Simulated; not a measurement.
## Barrier of one jump, O in Ga$_{2}$AsP

All numbers below come from DFT PBEsol, scalar-relativistic, plane waves, PAW. (420 eV cutoff, 2×2×2 k-mesh, Gaussian smearing of 0.02 eV, no spin polarisation)

Host crystal, relaxed:

```
Ga P As
1.0
     1.96108    1.13223    6.40863
    -1.96108    1.13223    6.40863
     0.00000   -2.26446    6.40863
Ga P As
2 1 1
Direct
  0.99750 0.99750 0.99750
  0.50258 0.50258 0.50258
  0.62511 0.62511 0.62511
  0.12481 0.12481 0.12481
```

In a supercell of 16 host sites, interstitial O hops to an equivalent place, moving 0.82 Å between the relaxed ends. Climbing-image nudged elastic band at fixed cell with images 0 (start) to 6 (end), the path measured over all atoms, converged to 0.05 eV/Å; the order of the saddle wasn't checked, and the small cell leaves errors of about a tenth of an eV.

Supercell rows in host cell vectors: 2 0 -2; 0 2 -2; 1 1 -1. O was set at (0.750, 0.750, 0.750) of the host cell.

At the relaxed start O has 1 As at 1.79 Å, 1 Ga at 1.83 Å, 1 Ga at 2.85 Å, 1 As at 2.90 Å, 1 As at 2.94 Å, 1 Ga at 3.05 Å, 1 Ga at 3.12 Å.

Question: How high is the barrier, and where does the atom pass?

Answer: 0.94 eV at image 3, where O has 1 As at 1.91 Å, 2 Ga at 2.00 Å, 2 As at 2.86 Å, 1 Ga at 3.10 Å.

Cost: 1 run of about 8.7 core-minutes, on Intel Xeon 6975P-C (Granite Rapids) (shared hosts).